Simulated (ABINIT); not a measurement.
Si: relaxation of cell and atoms with PBE+D3(BJ)

The system is Si.

```
Si
1.0
     2.62054    0.00000    0.00000
    -1.31027    2.26946    0.00000
     0.00000    0.00000    2.46635
Si
1
Direct
  0.00000 0.00000 0.00000
```

This isn't the form of Si at room conditions, which is diamond.

| Property | Result |
| --- | --- |
| Program | ABINIT 10.8.3 (patched build) |
| Task | relaxation of cell and atoms |
| Functional | PBE |
| Dispersion | D3(BJ) |
| Potentials or basis | JTH PAW PBE v2.0 |
| Cutoff | 408 eV |
| k mesh | 12 × 12 × 11 |
| Occupations | fermi-dirac, width 0.05 eV |
| Spin | no spin polarisation |
| Cell freedom (optcell) | 2 |
| Cutoff smearing ecutsm (Ha) | 0.5 |
| Optimiser (ionmov) | 22 |
| Force stop (Ha/bohr) | 0.0002 |
| Fine-grid cutoff | 816.342 eV |

```
Relaxed volume                                        : 14.45 Å³/atom
Relaxed cell                                          : a = 2.597 Å, b = 2.597 Å, c = 2.474 Å, α = 90.00°, β = 90.00°, γ = 120.00°
Space group after relaxing (to 0.05 Å)                : P6/mmm (No. 191)
Energy gained by relaxing                             : 2.8 meV/atom
Ionic steps                                           : 4
Pressure after relaxing                               : 0.0 GPa
Band gap on the k mesh                                : none (metal or under the smearing width)
Valence electrons inside the program's atomic spheres : Si 1.51 (radii [1.0104] Å)
```

The path:
| step | energy change (eV) | largest force (eV/Å) | pressure (GPa) | volume (Å³) |
| --- | --- | --- | --- | --- |
| 1 | 0.0000 | 0.0000 | -1.60 | 14.67 |
| 2 | -0.0016 | 0.0000 | -1.10 | 14.60 |
| 3 | -0.0028 | 0.0000 | 0.05 | 14.44 |
| 4 | -0.0028 | 0.0000 | 0.00 | 14.45 |

Final structure:
```cif
data_structure
_symmetry_space_group_name_H-M 'P 1'
_symmetry_Int_Tables_number 1
_cell_length_a 2.5968
_cell_length_b 2.5968
_cell_length_c 2.4743
_cell_angle_alpha 90.000
_cell_angle_beta 90.000
_cell_angle_gamma 120.000
_cell_volume 14.45
loop_
_atom_site_label
_atom_site_type_symbol
_atom_site_fract_x
_atom_site_fract_y
_atom_site_fract_z
_atom_site_occupancy
Si1 Si 0.00000 0.00000 0.00000 1
```

Levels at points of the mesh, in eV from the Fermi level:
| k point | band 1 | band 2 | band 3 | band 4 | band 5 | band 6 |
| --- | --- | --- | --- | --- | --- | --- |
| (0.00, 0.00, 0.00) | -14.24 | 7.63 | 7.75 | 10.80 | 10.80 | 12.82 |
| (0.50, 0.00, 0.00) | -7.54 | -6.87 | 5.41 | 6.83 | 12.81 | 15.32 |

Wall time 13 s on 1 thread of Arm Neoverse V2 (shared host), peak memory 0.09 GiB.

Caveat: pairwise dispersion overbinds metals, which lowers pressure and volume.
